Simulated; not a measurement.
The system is Ta2CN.

```xyz
4
Lattice="3.1468 0.0000 0.0000 0.0000 3.1468 0.0000 0.0000 0.0000 4.4577" Properties=species:S:1:pos:R:3 pbc="T T T"
Ta    1.5734    1.5734    2.2288
Ta    0.0000    0.0000    0.0000
N     1.5734    1.5734    0.0000
C     0.0000    0.0000    2.2288
```

The cell comes from a database or a generator and needn't be the stable form of this composition.

| Item | Value |
| --- | --- |
| Program | unnamed code |
| Task | relaxation of cell and atoms |
| Functional | PBEsol |
| Dispersion | D3(BJ)-ATM |
| Potentials or basis | built-in PAW |
| Cutoff | 420 eV (not typed: the program's choice for these potentials) |
| k mesh | 8 × 8 × 6 |
| Occupations | fermi-dirac, width 0.05 eV |
| Spin | no spin polarisation |

At the start: volume 11.04 Å³/atom.

**Question.** How do energy, volume and symmetry change on relaxing?

**Answer.** It ends after 7 steps and the volume is 10.53 Å³/atom (-4.6 %); space group P4/mmm (No. 123, to 0.05 Å).

Step by step:
| step | energy change (eV) | largest force (eV/Å) | volume (Å³) |
| --- | --- | --- | --- |
| 1 | 0.0000 | 0.0000 | 44.14 |
| 2 | -0.0696 | 0.0000 | 40.97 |
| 3 | -0.1051 | 0.0000 | 42.23 |
| 4 | -0.1056 | 0.0000 | 42.14 |
| 5 | -0.1015 | 0.0000 | 42.14 |
| 6 | -0.1016 | 0.0000 | 42.12 |
| 7 | -0.1015 | 0.0000 | 42.12 |

Final structure:
```xyz
4
Lattice="3.0989 0.0000 0.0000 0.0000 3.0989 0.0000 0.0000 0.0000 4.3865" Properties=species:S:1:pos:R:3 pbc="T T T"
Ta    1.5494    1.5494    2.1933
Ta    0.0000    0.0000    0.0000
N     1.5494    1.5494    0.0000
C     0.0000    0.0000    2.1933
```

Caveat: the plane-wave basis is chosen anew once the cell has moved, so the energies of steps on either side of that aren't comparable; the pressure holds a Pulay correction of +0.4 GPa for the finite cutoff; pairwise dispersion overbinds metals, which lowers pressure and volume; the PAW data sets come from PBE, with cores solved anew for the run's functional, which leaves a small shift of forces and pressure.

Cost: the run behind this (4 atoms in its input) took 49 s on 2 threads of Intel Xeon at 2.5 GHz (Skylake/Cascade Lake), with a peak memory of 0.41 GiB. Launch command: `dft run input.yaml --threads 2 --pin off --max-ram 5632MiB --backend cpu --events-out ev --progress --plain --runs-dir out`. The host was shared, and the program was a development build.
